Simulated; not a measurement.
# BAs: equation of state with r2SCAN+D3(BJ)+ATM

**Experimental background.**

“Basic Physical Properties of Cubic Boron Arsenide”, 2019, arxiv:1911.11281 quotes, for a bulk crystal of BAs: bulk modulus 148 GPa.

BAs:

```
As B
1.0
     0.00000    2.38850    2.38850
     2.38850    0.00000    2.38850
     2.38850    2.38850    0.00000
As B
1 1
Direct
  0.75000 0.75000 0.75000
  0.00000 0.00000 0.00000
```

| Property | Result |
| --- | --- |
| Program | unnamed code |
| Task | equation of state |
| Functional | r2SCAN |
| Dispersion | D3(BJ)+ATM |
| Potentials or basis | all-electron LAPW, scalar-relativistic |
| Basis error allowed | 0.0005 eV/atom |
| k mesh | 10 × 10 × 10 |
| Occupations | fixed |
| Spin | no spin polarisation |

```json
{
 "Equilibrium volume": "13.56 Å³/atom",
 "Bulk modulus": "143 GPa",
 "Pressure derivative of the bulk modulus": "4.1"
}
```

Energy against volume, from the lowest point:
```
volume (Å³/atom)  energy (meV/atom)
          12.809              20.44
          13.081               7.95
          13.354               1.32
          13.626               0.00
          13.899               3.47
          14.171              11.27
          14.444              22.96
```

All runs of the series together: 2.1 min on 1 thread of Arm Neoverse V1, on a shared host.

Measured bulk modulus of BAs: 148 GPa (quoted in “Basic Physical Properties of Cubic Boron Arsenide”, 2019, arxiv:1911.11281). This calculation gives 143 GPa (-3.1 %). The fit is for a static lattice scaled at fixed shape and fixed fractional positions.
